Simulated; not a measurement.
Input and command of a calculation (plane waves; scalar-relativistic PAW potentials unless the input names others):

```yaml
crystal:
  lattice:
    - [5.0689769124, 0.0053431158, -0.004762477]
    - [-2.5298611822, 4.3970989088, 0.0001151496]
    - [-0.0049453587, -0.002717135, 5.2679638486]
  atoms:
    - { symbol: K, position: [0.6665501385, 0.3335637879, 0.7179072256] }
    - { symbol: K, position: [0.3334498615, 0.6664362121, 0.2820927744] }
    - { symbol: Pd, position: [0.0, 0.0, 0.0] }
    - { symbol: C, position: [-2.434e-05, -0.0001109358, 0.6202531616] }
    - { symbol: C, position: [2.434e-05, 0.0001109358, 0.3797468384] }
basis:
  ecutwfc: 420
  ecutrho_ratio: 1
kpoints:
  mp_grid: { grid: [6, 6, 4] }
hamiltonian:
  xc: pbe
  dispersion: d3bj
scf:
  occupations: { method: gaussian, width: 0.02 }
  max_iter: 100
output:
  forces: true
  eigenvalues: true
  stress: true
```

```bash
dft run input.yaml --threads 2 --pin off --max-ram 5120MiB --backend cpu --events-out ev --progress --plain --runs-dir out
```

Abridged log:
```
Basis set: ecut = 420 eV, 2291 PW (Γ), exchange–correlation on 60×60×60 points (8 copies of the dense FFT grid, shifted against one another)
Bands: 27, of which v1, the nominal top of the filled ones, is band 22 counted from 1 (21 counted from 0)
Symmetry: 2 space group operations
k-points: 76 of 144
SCF iter   1: F=—  HF=-10552.033276 eV  |F-HF|=—  |Δ(HF+E_count)|=         —  Δρ=4.66e-3  dr2=9.86e-3  ethr=1.77e-3  ⟨swp⟩=6.5  Hψ=9510  notcnv=0
SCF iter   2: F=—  HF=-10552.041925 eV  |F-HF|=—  |Δ(HF+E_count)|=   8.65e-3  Δρ=2.48e-3  dr2=2.39e-3  ethr=2.24e-5  ⟨swp⟩=2.0  Hψ=4637  notcnv=0  defer=76
SCF iter   3: F=—  HF=-10552.046087 eV  |F-HF|=—  |Δ(HF+E_count)|=   4.16e-3  Δρ=5.14e-4  dr2=4.02e-4  ethr=5.42e-6  ⟨swp⟩=2.2  Hψ=3964  notcnv=0
automatic band count: iteration 3 solves 26 bands in place of 27: the levels show a gap, and the empty bands left out lie too high to hold charge; the band table lists the bands solved (type scf.n_extra_bands for more)
SCF iter   4: F=—  HF=-10552.046139 eV  |F-HF|=—  |Δ(HF+E_count)|=   5.27e-5  Δρ=3.56e-4  dr2=1.64e-4  ethr=9.14e-7  ⟨swp⟩=2.1  Hψ=3496  notcnv=0
SCF iter   5: F=—  HF=-10552.046137 eV  |F-HF|=—  |Δ(HF+E_count)|=   2.68e-6  Δρ=1.51e-4  dr2=2.93e-5  ethr=3.74e-7  ⟨swp⟩=2.1  Hψ=2363  notcnv=0
SCF iter   6: F=—  HF=-10552.046005 eV  |F-HF|=—  |Δ(HF+E_count)|=   1.31e-4  Δρ=7.07e-5  dr2=2.60e-6  ethr=6.65e-8  ⟨swp⟩=2.0  Hψ=3955  notcnv=0
SCF iter   7: F=—  HF=-10552.046008 eV  |F-HF|=—  |Δ(HF+E_count)|=   3.15e-6  Δρ=3.22e-5  dr2=2.83e-7  ethr=5.90e-9  ⟨swp⟩=2.1  Hψ=3238  notcnv=0
SCF iter   8: F=-10552.046010 eV  HF=-10552.046010 eV  |F-HF|=4.51e-9  |Δ(HF+E_count)|=   1.12e-6  Δρ=8.18e-6  dr2=5.53e-8  ethr=2.27e-10  ⟨swp⟩=6.1  Hψ=9044  notcnv=0
SCF 1 converged in 8 iterations: F = -10552.046010 eV  dr2 = 5.53e-8
SCF converged after 8 iterations
Free energy (F): -10552.046010 eV
Harris-Foulkes:  -10552.046010 eV  (|F-HF|=4.51e-9)
Internal energy: -10552.046010 eV  (E = F + TS)
E sigma→0 (E₀):  -10552.046010 eV
Fermi energy:    5.833568 eV
  E_disp       = -0.993171  (pairwise vdW)
--- Forces (eV/Å), atoms counted from 1 ---
  atom   1  K      0.00096699     0.00003533    -0.03883288
  atom   2  K     -0.00096699    -0.00003533     0.03883288
  atom   3  Pd     0.00000000     0.00000000     0.00000000
  atom   4  C      0.00083956     0.00064316    -0.09577737
  atom   5  C     -0.00083956    -0.00064316     0.09577737
--- Stress (GPa, compression-positive) ---
        4.581138      -0.007527       0.002826
       -0.007527       4.589768      -0.013285
        0.002827      -0.013285       4.669153
  P = ⅓ Tr σ = 4.6134 GPa (46.134 kbar)
```

Question: What should be changed?

Answer: The fault is a density cutoff too low for products of the waves, which reach up to 4 times the waves' cutoff (basis.ecutrho_ratio: not typed → 1, the first being the value of the sound run). Setting it back cures it. The log, from which this was withheld above, says: «Warning: basis.ecutrho_ratio = 1 (ecutrho = 420 eV) is below the records' recommended 1680 eV» «settings of this run that can trade accuracy for cost: basis.ecutrho_ratio < 4. Do not mix this run's numbers with those of runs without the same settings; the input reference describes each key» The run converged all the same, with an energy at zero smearing 152 meV/atom below the reference's, pressure 4.61 GPa, largest force 0.096 eV/Å, gap on the mesh 1.37 eV, so convergence alone doesn't show that an input is right. A reference run on usual settings, whose relaxation ended at this geometry, converged, and the end of its own relaxation has pressure -0.01 GPa, largest force 0.001 eV/Å, gap on the mesh 1.43 eV.

The run took 5.1 s on 2 threads of INTEL(R) XEON(R) PLATINUM 8581C CPU @ 2.30GHz (Emerald Rapids) (shared host), peak memory 0.56 GiB.